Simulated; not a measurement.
SnPd, a database entry at a rescaled volume

```
CELL_PARAMETERS angstrom
6.38451 0.00000 0.00000
0.00000 3.90558 0.00000
0.00000 0.00000 6.19226
ATOMIC_POSITIONS crystal
Sn 0.59000 0.25000 0.18200
Sn 0.91000 0.25000 0.68200
Sn 0.09000 0.75000 0.31800
Sn 0.41000 0.75000 0.81800
Pd 0.18200 0.25000 0.00700
Pd 0.31800 0.25000 0.50700
Pd 0.68200 0.75000 0.49300
Pd 0.81800 0.75000 0.99300
```

The numbers come from plane-wave PAW DFT: PBE, no spin polarisation, 420 eV, 6×9×6 Γ-centred k points, fermi-dirac occupations (width 0.031 eV). Nothing was relaxed.

Task: Is it stable against the elements?

Result: -0.51 eV an atom against the elements' usual phases (free molecules for gases, crystals otherwise, with no correction for O₂ or N₂), so it is bound against them; other compounds may still compete. Relaxing would lower it.

Task: What happens at the Fermi level?

Result: It is a metal, with about 2.1 states/eV a cell as the mean within 0.25 eV of the Fermi level, mostly Sn p (54 %), Pd d (28 %) and Sn s (12 %).

Task: Which atom feels the largest force, and which way?

Result: The largest is on Sn1 (and as large on other atoms): 0.26 eV/Å, components (0.12, 0.00, 0.23). It makes 70° with the line to a nearest neighbour, Pd6 at 2.66 Å.

Task: Is the cell too large or too small?

Result: The pressure is 3.5 GPa (compression positive), so with the atoms held at these fractions the cell would first expand.

Task: Describe some of the short contacts.

Result: Sn–Pd at 2.66 Å: least valence density 0.38 e/Å³ and ELF 0.32 there. Pd–Pd at 3.04 Å: least valence density 0.20 e/Å³ and ELF 0.21 there. Both are smooth PAW fields, read partly inside the augmentation spheres.

Task: Give the Bader charges.

Result: Bader charges in e: Sn +0.58, Pd -0.58. In the mean Sn gives up most and Pd takes most.

Origin: a database entry at a rescaled volume.

The run behind this (8 atoms in its input) took 2.6 min on one thread (processor not recorded). The program was a development build.
